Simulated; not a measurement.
Level of theory: DFT PBE, scalar-relativistic, plane waves, PAW. All cells share a 420 eV cutoff and Γ-centred k meshes spaced at most about 0.3 Å⁻¹ (about 0.25 or finer for metals, 2π included). No spin polarisation.

Each guess is relaxed in cell and atoms at zero pressure, on a coarse mesh first where it starts far from rest and then on a converged one. The steps can't lower the symmetry of the start, but it can rise. Energies are static (0 K, no zero-point motion).

Two unrelaxed guesses for HfOs:

A.

```
Hf Os
1.0
     0.00000    2.54061    2.54061
     2.54061    0.00000    2.54061
     2.54061    2.54061    0.00000
Hf Os
1 1
Cartesian
  2.5406 2.5406 2.5406
  0.0000 0.0000 0.0000
```

B.

```
Hf Os
1.0
     3.70659    0.00000    0.00000
    -1.85329    3.21000    0.00000
     0.00000    0.00000    6.65044
Hf Os
2 2
Direct
  0.00000 0.00000 0.17680
  0.00000 0.00000 0.82320
  0.33333 0.66667 0.50000
  0.66667 0.33333 0.50000
```

**Question.** Do they relax into the same structure? If not, which is lower?

**Answer.** No. A ends lower, by 78 meV/atom. A: Fm-3m at 16.4 Å³/atom → Fm-3m (rock salt type) at 19.7 Å³/atom; B: P6/mmm at 19.8 Å³/atom → P6/mmm at 25.1 Å³/atom. Counting all near atoms (those within 1.25 times the shortest distance at each site; a plus sign parts nearer from farther groups), the end of A has Hf 6, Os 6 and the end of B has Hf 8, Os 3+6. End of A. Conventional cell: a = 5.398 Å. Hf is surrounded by 6 Os at 2.70 Å and 12 Hf at 3.82 Å; Os has 6 Hf at 2.70 Å. End of B. Conventional cell: a = 4.246 Å, c = 6.430 Å. Around Hf lie 6 Os at 2.90 Å, 1 Hf at 3.09 Å and 1 Hf at 3.34 Å; around Os lie 3 Os at 2.45 Å and 6 Hf at 2.90 Å.

Ends held by symmetry can be saddle points. Neither end is the lowest form computed: that has the caesium chloride type, space group Pm-3m (No. 221), is reached from a cell as deposited in COD and lies 1.02 eV/atom below the better end. Even the lowest of the cells shown lies +0.36 eV/atom against the elements. These runs have no spin–orbit coupling, which can matter for Hf and Os. Some candidate types were left out of the draw beforehand, so a known form may be missing.
